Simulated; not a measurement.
## Mg$_{2}$B$_{2}$O$_{5}$ (P-1) under several functionals

Plane-wave DFT with scalar-relativistic PAW potentials. The same structure was relaxed (cell and atoms, symmetry kept) in separate runs at each level. No spin polarisation.

Problem. How do the levels PBE, PBE+D3(BJ), PBEsol compare?

Solution.
| level | cutoff (eV) | k mesh | V (Å³/atom) | a (Å) | b (Å) | c (Å) | α (°) | β (°) | γ (°) | gap (eV) |
| --- | --- | --- | --- | --- | --- | --- | --- | --- | --- | --- |
| PBEsol | 420 | 8×4×4 | 9.535 | 3.115 | 6.170 | 9.234 | 104.535 | 90.164 | 92.142 | 5.14 |
| PBE+D3(BJ) | 420 | 8×4×4 | 9.594 | 3.124 | 6.179 | 9.248 | 104.467 | 90.252 | 92.166 | 5.27 |
| PBE | 420 | 8×4×4 | 9.835 | 3.164 | 6.215 | 9.314 | 104.663 | 90.753 | 91.836 | 5.10 |

The usual order of volumes, PBEsol < PBE, holds here (9.535, 9.835 Å³/atom). As a rule PBEsol, built on the gradient expansion of slowly varying densities, lies between LDA and PBE; PBE's stronger gradient term for exchange weakens bonds. Adding D3 to PBE changes the volume by -2.4 %; the term is attractive, so it pulls cells in. In ionic crystals its C6 for cations, set by coordination number and not by charge, is often too large, so it can pull in too far. Each gap belongs to its own cell, so it mixes the functional's effect with that of the volume; gaps are the least found on the k mesh or on a band path.

Cost: 3 runs of about 32 core-minutes in all, on Arm Neoverse V1 (shared hosts).